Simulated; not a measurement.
NiI2: relaxation of cell and atoms with PBEsol+D3(BJ)

NiI2:

```xyz
3
Lattice="1.9460 1.1235 6.5447 -1.9460 1.1235 6.5447 0.0000 -2.2470 6.5447" Properties=species:S:1:pos:R:3 pbc="T T T"
I     0.0000    0.0000   14.7255
I     0.0000    0.0000    4.9085
Ni    0.0000    0.0000    0.0000
```

| Quantity | Value |
| --- | --- |
| Program | unnamed code |
| Task | relaxation of cell and atoms |
| Functional | PBEsol |
| Dispersion | D3(BJ) |
| Potentials or basis | built-in PAW |
| Cutoff | 420 eV (not typed: the program's choice for these potentials) |
| k mesh | 8 × 8 × 8 |
| Occupations | fermi-dirac, width 0.05 eV |
| Spin | collinear spin, ferromagnetic start |
| Starting moments | [0.0, 0.0, 1.0] μB |

* Relaxed volume: 24.81 Å³/atom
* Relaxed cell: a = 6.399 Å, b = 6.399 Å, c = 6.399 Å, α = 34.36°, β = 34.36°, γ = 34.36°
* Space group after relaxing (to 0.05 Å): R-3m (No. 166)
* Energy gained by relaxing: 84.8 meV/atom
* Ionic steps: 6
* Pressure after relaxing: 0.0 GPa
* Net moment: 1.41 μB per cell
* Absolute moment: 1.46 μB per cell
* Site moments: I +0.15; Ni +0.91 μB

The path:
```tsv
step	energy change (eV)	largest force (eV/Å)	volume (Å³)
1	0.0000	1.0117	85.85
2	-0.1662	0.7007	81.67
3	-0.2501	0.0984	77.15
4	-0.2565	0.0459	74.98
5	-0.2570	0.0009	74.44
6	-0.2544	0.0008	74.44
```

Final structure:
```
CELL_PARAMETERS angstrom
1.89001 1.09120 6.01570
-1.89001 1.09120 6.01570
0.00000 -2.18240 6.01570
ATOMIC_POSITIONS crystal
I 0.74860 0.74860 0.74860
I 0.25140 0.25140 0.25140
Ni 0.00000 0.00000 0.00000
```

Run time: 2.3 min on 2 threads of Intel(R) Xeon(R) Processor @ 2.50GHz (Skylake/Cascade Lake) (shared host), peak memory 0.61 GiB.

Caveat: the plane-wave basis is chosen anew once the cell has moved, so the energies of steps on either side of that aren't comparable; the volume moved by -13 % from the deposited cell, more than functionals usually miss; the PAW data sets come from PBE, with cores solved anew for the run's functional, which leaves a small shift of forces and pressure. The run has no spin-orbit coupling, so splittings on I are missing.
